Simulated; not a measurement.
## How far is PAW off for CsH?

```yaml
crystal:
  lattice:
    - [0.00000, 3.19125, 3.19125]
    - [3.19125, 0.00000, 3.19125]
    - [3.19125, 3.19125, 0.00000]
  atoms:
    - { symbol: Cs, position: [0.00000, 0.00000, 0.00000] }
    - { symbol: H, position: [0.50000, 0.50000, 0.50000] }
```

Atoms are numbered in the order listed.

The conventional cell has a = 6.383 Å, b = 6.383 Å, c = 6.383 Å, α = 90.00°, β = 90.00°, γ = 90.00°. Around Cs (atom 1) lie 6 H at 3.19 Å. H (atom 2) has 6 Cs at 3.19 Å as nearest neighbours.

Structure from Materials Project entry mp-1057286 (possibly hypothetical), not relaxed further.

Spin–orbit coupling is left out, though it moves levels of the heavy atoms by tenths of an eV or more.

Levels of theory: DFT, r2SCAN, PAW with the program's default frozen-core files, scalar-relativistic; DFT, r2SCAN, all-electron PAW with datasets made for the crystal, scalar-relativistic; DFT, r2SCAN, all-electron LAPW, scalar-relativistic.

For PAW: a Γ-centred 7×7×7 k mesh, Fermi–Dirac smearing of 0.02 eV, cutoff 500 eV, no spin polarisation; the PAW files were made with PBE, and the program remakes their frozen cores for this functional. The crystal-made all-electron datasets (AE datasets) take a cutoff of 300 eV at this cell. LAPW targets a basis error of 0.5 meV/atom. The runs share mesh, smearing and spin set-up. Plane-wave (PAW) pressures include the program's estimate of the Pulay term.

Stress and pressure are positive in compression.

Levels count from the top of the valence band.

```csv
quantity,PAW,AE datasets,LAPW
pressure (GPa),-0.02,-0.01,-0.01
band gap (eV),2.684,2.683,2.682
highest filled level at Γ (eV),-1.629,-1.630,-1.630
lowest empty level at Γ (eV),5.704,5.703,5.703
highest filled level at X (eV),-1.126,-1.127,-1.127
lowest empty level at X (eV),3.522,3.521,3.520
highest filled level at K (eV),-0.746,-0.747,-0.747
lowest empty level at K (eV),3.833,3.833,3.832
```

PAW's pressure differs from the LAPW value by about 0.01 GPa or less.

Timing: 3 timed runs behind this (inputs of 2 atoms) took 7.6 to 23 s of wall time each, on one thread of Arm Neoverse V2. Launch command: `dft run input.yaml --threads 1 --pin off --max-ram 2048MiB --backend cpu --events-out ev --progress --plain --runs-dir out`. The hosts were shared, so the times are rough. The program was a development build.
